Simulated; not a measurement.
# Equation of state of LaF₃ and its gap

A database entry relaxed whole under r2SCAN (P6_3/mmc):

```
CELL_PARAMETERS angstrom
4.15959 0.00000 0.00000
-2.07980 3.60231 0.00000
0.00000 0.00000 7.34319
ATOMIC_POSITIONS crystal
La 0.33333 0.66667 0.25000
La 0.66667 0.33333 0.75000
F 0.00000 0.00000 0.25000
F 0.00000 0.00000 0.75000
F 0.33333 0.66667 0.58005
F 0.66667 0.33333 0.08005
F 0.33333 0.66667 0.91995
F 0.66667 0.33333 0.41995
```

The cell was scaled uniformly, its shape held, and the atoms relaxed at each volume with plane-wave PAW DFT (r2SCAN, 500 eV, 12×12×4 Γ-centred mesh, fermi-dirac occupations of width 0.020 eV; no spin, no spin-orbit coupling). One row is withheld.

| volume (Å³/atom) | energy over the lowest (meV/atom) | pressure (GPa) | gap over mesh and path (eV) |
| --- | --- | --- | --- |
| 12.929 | 21.0 | 8.67 | 7.074 |
| 13.204 | ? | ? | ? |
| 13.479 | 2.1 | 2.56 | 6.866 |
| 13.754 | 0.0 | -0.02 | 6.762 |
| 14.029 | 2.0 | -2.32 | 6.660 |
| 14.304 | 7.8 | -4.37 | 6.558 |
| 14.579 | 16.9 | -6.20 | 6.458 |

Q: Fit the pressures of the other rows to the third-order Birch-Murnaghan form.

A: With f = [(V₀/V)^(2/3) − 1]/2 and P = 3B₀f(1 + 2f)^(5/2)[1 + 3(B₀′ − 4)f/2], least squares gives V₀ = 13.75 Å³ an atom, B₀ = 122 GPa and B₀′ = 4.7; the rows miss the fit by less than 0.01 GPa. The slope of the energies differs from these pressures by less than 0.05 GPa.

Q: How does the gap move with volume?

A: A parabola in ln(V/V₀) through the other rows has the slope dE_g/d ln V = -5.1 eV at V₀, so by B₀ the gap moves by +42 meV a GPa at this fixed shape: it widens under pressure.

Q: What does the withheld row hold?

A: The fit gives 5.44 GPa at 13.204 Å³; the run gave 5.44 GPa and 9.0 meV an atom. Its gap is 6.970 eV, against 6.969 eV from the parabola.

Caveats: the shape of the cell was held, so B₀ is an upper bound where the axes differ in stiffness; 0 K, fixed nuclei; the symmetry was kept, and this need not be the phase that is stable at 0 K; one mesh for all volumes; r2SCAN gaps lie as a rule under measured ones; the slope of the gap can be off by tens of per cent, more where shallow d levels or spin-orbit coupling act on the edges; pressure is positive in compression.

Time and hardware: 8 timed runs behind this (inputs of 8 atoms) needed 33 to 57 s of wall time each (median 49 s), on 2 threads of Intel Xeon Platinum 8375C (Ice Lake). Launch command: `dft run input.yaml --threads 2 --pin off --max-ram 5632MiB --backend cpu --events-out ev --progress --plain --runs-dir out`. The hosts were shared with other jobs. The program was a development build.
